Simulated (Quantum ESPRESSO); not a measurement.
Set up this calculation in Quantum ESPRESSO 7.5, as the native input.

* Task: relaxation of cell and atoms
* Functional: LDA
* Potentials or basis: SSSP 1.3 efficiency PBE
* Cutoff: 857 eV
* Density cutoff: 6884 eV
* k mesh: 11 × 11 × 11
* Occupations: fermi-dirac, width 0.05 eV
* Spin: no spin polarisation
* Target pressure: 20 GPa
* Form of the LDA correlation: PZ81
* Mixing beta: 0.5
* Most SCF iterations: 120
* SCF threshold: 4e-10 Ry
* Most ionic steps: 40
* Forc conv thr: 0.0004 Ry/bohr
* Etot conv thr: 1e-05 Ry
* Ion dynamics: bfgs
* Cell dynamics: bfgs
* Press conv thr: 0.3 kbar

The system is LiF (Griceite).

```
F Li
1.0
     0.00000    2.01400    2.01400
     2.01400    0.00000    2.01400
     2.01400    2.01400    0.00000
F Li
1 1
Direct
  0.50000 0.50000 0.50000
  0.00000 0.00000 0.00000
```

One way to write it, as run:

pw.in

```
&CONTROL
  calculation = 'vc-relax'
  prefix = 'pwscf'
  outdir = './tmp'
  pseudo_dir = './pseudo'
  tprnfor = .true.
  tstress = .true.
  disk_io = 'low'
  nstep = 40
  forc_conv_thr = 0.0004
  etot_conv_thr = 1d-05
/
&SYSTEM
  ibrav = 0
  A = 2.84822611
  nat = 2
  ntyp = 2
  ecutwfc = 63
  ecutrho = 506
  nbnd = 10
  input_dft = 'pz'
  occupations = 'smearing'
  smearing = 'fd'
  degauss = 0.00367493
/
&ELECTRONS
  conv_thr = 4d-10
  electron_maxstep = 120
  mixing_beta = 0.5
/
&IONS
  ion_dynamics = 'bfgs'
/
&CELL
  cell_dynamics = 'bfgs'
  press = 200
  press_conv_thr = 0.3
/
ATOMIC_SPECIES
F     18.9984 f_pbe_v1.4.uspp.F.UPF
Li     6.9400 li_pbe_v1.4.uspp.F.UPF
CELL_PARAMETERS alat
   0.0000000000    0.7071067823    0.7071067823
   0.7071067823    0.0000000000    0.7071067823
   0.7071067823    0.7071067823    0.0000000000
ATOMIC_POSITIONS alat
F      0.7071067823    0.7071067823    0.7071067823
Li     0.0000000000    0.0000000000    0.0000000000
K_POINTS automatic
11 11 11 0 0 0
```

Potentials or basis: SSSP 1.3 efficiency PBE.

The run is started by

```sh
$ OMP_NUM_THREADS=1 pw.x -in pw.in > pw.out
```

Results of the run:

```yaml
Relaxed_volume: 6.40 Å³/atom
Relaxed_cell: a = 2.625 Å, b = 2.625 Å, c = 2.625 Å, α = 60.00°, β = 60.00°, γ = 60.00°
Space_group_after_relaxing_to_0.05_Å: Fm-3m (No. 225)
Energy_change_on_relaxing_the_enthalpy_is_what_falls: +49.9 meV/atom
Ionic_steps: 6
Pressure_after_relaxing: 20.0 GPa
Band_gap_on_the_k_mesh: 11.18 eV, direct
```

Caveat: the potentials were made for another functional, which shifts forces and pressure; the volume moved by over 15 % at a fixed basis, so the end points are rough; an odd mesh through Γ misses points on the zone boundary, where band edges often lie.

It took 44 s on 1 thread of Arm Neoverse V1 (shared host), peak memory 0.06 GiB.
